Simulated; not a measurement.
Crystal: TePt.

```xyz
4
Lattice="1.9816 1.1441 6.6610 -1.9816 1.1441 6.6610 0.0000 -2.2881 6.6610" Properties=species:S:1:pos:R:3 pbc="T T T"
Pt    0.0000    0.0000    2.5911
Pt    0.0000    0.0000   17.3920
Te    0.0000    0.0000    8.0332
Te    0.0000    0.0000   11.9499
```

* Program: an electronic-structure code
* Task: single point
* Functional: PBE
* Potentials or basis: all-electron LAPW, scalar-relativistic
* Cutoff: 311 eV (chosen from the basis error)
* Basis error allowed: 0.001 eV/atom
* k mesh: 8 × 8 × 8
* Occupations: fermi-dirac, width 0.05 eV
* Spin: no spin polarisation

On this cell: pressure 5.0 GPa; largest force 0.380 eV/Å; band gap on the k mesh none (metal or under the smearing width).

The same run follows on a disturbed copy (atoms moved at random, drawn with an rms of 0.05 Å):

```
Pt Te
1.0
     1.98157    1.14406    6.66103
    -1.98157    1.14406    6.66103
     0.00000   -2.28812    6.66103
Pt Te
2 2
Direct
  0.12634 0.13698 0.12194
  0.85946 0.88660 0.86838
  0.40562 0.39882 0.40234
  0.59421 0.59596 0.59999
```

What does the disturbed cell give?

The energy (extrapolated to zero smearing) moves by +14.2 meV/atom; pressure 6.0 GPa; largest force 0.920 eV/Å; band gap on the k mesh none (metal or under the smearing width).

Forces on the atoms (eV/Å):
```
Pt   0.124 -0.240  0.524
Pt   0.617 -0.156 -0.664
Te  -0.285  0.176 -0.624
Te  -0.456  0.220  0.764
```

Stress tensor (GPa, compression positive):
```
 6.65 -0.06  0.06
-0.06  6.35  0.24
 0.06  0.24  4.88
```

Run times: of two timed runs behind this (PBE single point; inputs of 4 atoms), the shorter took 81 s of wall time and the longer 8.1 min, on 2 threads of AMD EPYC 7R43 (Zen 3). Launch command: `dft run input.yaml --threads 2 --pin off --max-ram 6144MiB --backend cpu --events-out ev --progress --plain --runs-dir out`. The hosts were shared with other jobs. The program was a development build.
